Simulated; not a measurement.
The system is CoTe2 (Mattagamite).

```xyz
6
Lattice="5.3010 0.0000 0.0000 0.0000 6.2980 0.0000 0.0000 0.0000 3.8820" Properties=species:S:1:pos:R:3 pbc="T T T"
Te    3.8167    0.8817    1.9410
Te    4.1348    4.0307    0.0000
Te    1.4843    5.4163    1.9410
Te    1.1662    2.2673    0.0000
Co    2.6505    3.1490    1.9410
Co    0.0000    0.0000    0.0000
```

* Program: an electronic-structure code
* Task: single point
* Functional: PBE
* Potentials or basis: built-in PAW
* Cutoff: 420 eV (not typed: the program's choice for these potentials)
* k mesh: 5 × 4 × 7
* Occupations: fermi-dirac, width 0.05 eV
* Spin: collinear spin, ferromagnetic start
* Starting moments: [0.0, 0.0, 0.0, 0.0, 2.0, 2.0] μB

On this cell: pressure 1.9 GPa; largest force 0.347 eV/Å; net moment 1.18 μB per cell; site moments Te +0.01; Co +0.56 μB; band gap on the k mesh none (metal or under the smearing width).

The same run follows on a disturbed copy (atoms moved at random, drawn with an rms of 0.05 Å):

```xyz
6
Lattice="5.3010 0.0000 0.0000 0.0000 6.2980 0.0000 0.0000 0.0000 3.8820" Properties=species:S:1:pos:R:3 pbc="T T T"
Te    3.8120    0.8314    1.9763
Te    4.1979    3.9833    0.0084
Te    1.4702    5.4610    1.8884
Te    1.2004    2.2555    0.0109
Co    2.6776    3.1634    1.9405
Co   -0.0147    0.0236   -0.0227
```

Task: What changes?

Result: The energy (extrapolated to zero smearing) moves by +8.9 meV/atom; pressure 2.3 GPa; largest force 0.686 eV/Å; net moment 1.33 μB per cell; site moments Te +0.01; Co +0.70, +0.57 μB; band gap on the k mesh none (metal or under the smearing width).

Forces on the atoms (eV/Å):
```
Te   0.313  0.361 -0.302
Te  -0.639  0.240 -0.073
Te  -0.175 -0.384  0.243
Te   0.367  0.201 -0.096
Co  -0.018 -0.145  0.080
Co   0.150 -0.273  0.148
```

Stress tensor (GPa, compression positive):
```
 2.82  0.04  0.56
 0.04  2.09 -0.19
 0.56 -0.19  2.05
```

Run times: of two timed runs behind this (PBE single point; inputs of 6 atoms), the shorter took 32 s of wall time and the longer 99 s, on 2 threads of Arm Neoverse V2. Launch command: `dft run input.yaml --threads 2 --pin off --max-ram 5120MiB --backend cpu --events-out ev --progress --plain --runs-dir out`. The hosts were shared, so the times are rough. The program was a development build.
